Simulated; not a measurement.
Level of theory: DFT PBE, scalar-relativistic, plane waves, PAW. Settings: cutoff 420 eV, Γ-centred meshes spaced at most about 0.3 Å⁻¹, and about 0.25 Å⁻¹ or finer for metals (2π included), Gaussian smearing. No spin polarisation.

Each guess is relaxed in cell and atoms at zero pressure, on a coarse mesh first where it starts far from rest and then on a converged one. The steps can't lower the symmetry of the start, but it can rise. Energies are static (0 K, no zero-point motion).

This guess for GaI₃ isn't its lowest structure:

```yaml
crystal:
  lattice:
    - [5.77336, 0.00000, 0.00000]
    - [-2.88668, 4.99987, 0.00000]
    - [0.00000, 0.00000, 6.75185]
  atoms:
    - { symbol: Ga, position: [0.00000, 0.00000, 0.50000] }
    - { symbol: I, position: [0.50000, 0.00000, 0.00000] }
    - { symbol: I, position: [0.00000, 0.50000, 0.00000] }
    - { symbol: I, position: [0.50000, 0.50000, 0.00000] }
```

Q: Where does the relaxation end?

A: P6/mmm at 48.7 Å³/atom → P6/mmm at 41.9 Å³/atom. Conventional cell: a = 6.707 Å, c = 4.305 Å. Around Ga lie 12 I at 3.98 Å and 2 Ga at 4.30 Å (long contacts); I is surrounded by 4 I at 3.35 Å, 4 Ga at 3.98 Å and 2 I at 4.30 Å.

```cif
data_structure
_symmetry_space_group_name_H-M 'P 1'
_symmetry_Int_Tables_number 1
_cell_length_a 6.7071
_cell_length_b 6.7071
_cell_length_c 4.3048
_cell_angle_alpha 90.000
_cell_angle_beta 90.000
_cell_angle_gamma 120.000
_cell_volume 167.71
loop_
_atom_site_label
_atom_site_type_symbol
_atom_site_fract_x
_atom_site_fract_y
_atom_site_fract_z
_atom_site_occupancy
Ga1 Ga 0.00000 0.00000 0.50000 1
I1 I 0.50000 0.00000 0.00000 1
I2 I 0.00000 0.50000 0.00000 1
I3 I 0.50000 0.50000 0.00000 1
```

Q: Compare it with the lowest GaI₃ structure at this level.

A: It lies 0.65 eV/atom above the lowest of the 5 forms computed, a structure that the Crystallography Open Database (COD) lists. Space group P2_1/c (No. 14), monoclinic, a = 10.318 Å, b = 6.938 Å, c = 12.644 Å, β = 108.4°. Ga is surrounded by 2 I at 2.52 Å and 2 I at 2.71–2.72 Å; around I on its first site lies 1 Ga at 2.52 Å; I on its second site has 1 Ga at 2.52 Å; around I on its third site lie 2 Ga at 2.71–2.72 Å. That form has 53.7 Å³/atom and a gap of 2.38 eV on its mesh; the guess's end has none. Counting I atoms around Ga (those within 1.25 times the shortest such distance or 1.15 times the sum of covalent radii; the shortest distance is added where it is long for a bond), the guess's end has Ga 12 from 4.0 Å and the lowest form has Ga 4.

No dispersion correction is applied, so the spacing and binding between layers, chains or molecules are poorly described (P2_1/c, P6/mmm), and this can change margins and order among such cells. Spin–orbit coupling, which can matter for I, is left out. Kohn–Sham gaps at this level usually fall short of measured ones. The missing spin–orbit coupling can work the other way here. The zero gap of P6/mmm may come from the functional, which often closes small gaps. Some structure types and database cells were kept out of the candidates from the start, so a known form may be missing.
